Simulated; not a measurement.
**NbN at several levels of theory**

One geometry, relaxed with PBE, and single points on it; plane waves with PAW potentials, scalar-relativistic unless the row names spin-orbit coupling. No spin polarisation. Meshes are on the primitive cell of 4 atoms. Gaps are the least over mesh and band path; pressure is positive in compression. Smearing is Gaussian, 0.10 eV.

```
Nb N
1.0
     2.98333    0.00000    0.00000
    -1.49166    2.58364    0.00000
     0.00000    0.00000    5.56874
Nb N
2 2
Direct
  0.33333 0.66667 0.25000
  0.66667 0.33333 0.75000
  0.00000 0.00000 0.00000
  0.00000 0.00000 0.50000
```

| level | cutoff (eV) | k mesh | gap (eV) | pressure (GPa) | rough cost with bands (core-min) |
| --- | --- | --- | --- | --- | --- |
| PBE | 420 | 18×18×8 | 0 | 0.0 | 1 |

Question: What do r2SCAN, PBE with spin-orbit coupling, LDA give on the same cell?

Answer:
```json
{"level": "r2SCAN", "cutoff (eV)": "500", "k mesh": "18×18×8", "gap (eV)": "0", "pressure (GPa)": "-2.3", "rough cost with bands (core-min)": "1.4"}
{"level": "PBE with spin-orbit coupling", "cutoff (eV)": "420", "k mesh": "18×18×8", "gap (eV)": "0", "pressure (GPa)": "0.0", "rough cost with bands (core-min)": "1.8"}
{"level": "LDA", "cutoff (eV)": "420", "k mesh": "18×18×8", "gap (eV)": "0", "pressure (GPa)": "-14.5", "rough cost with bands (core-min)": "0.9"}
```

This form isn't the usual stable structure of the compound.

Hardware for the timed runs behind this: one thread of Arm Neoverse V2 or Intel Xeon at 2.7 GHz. The hosts were shared with other jobs. The program was a development build.
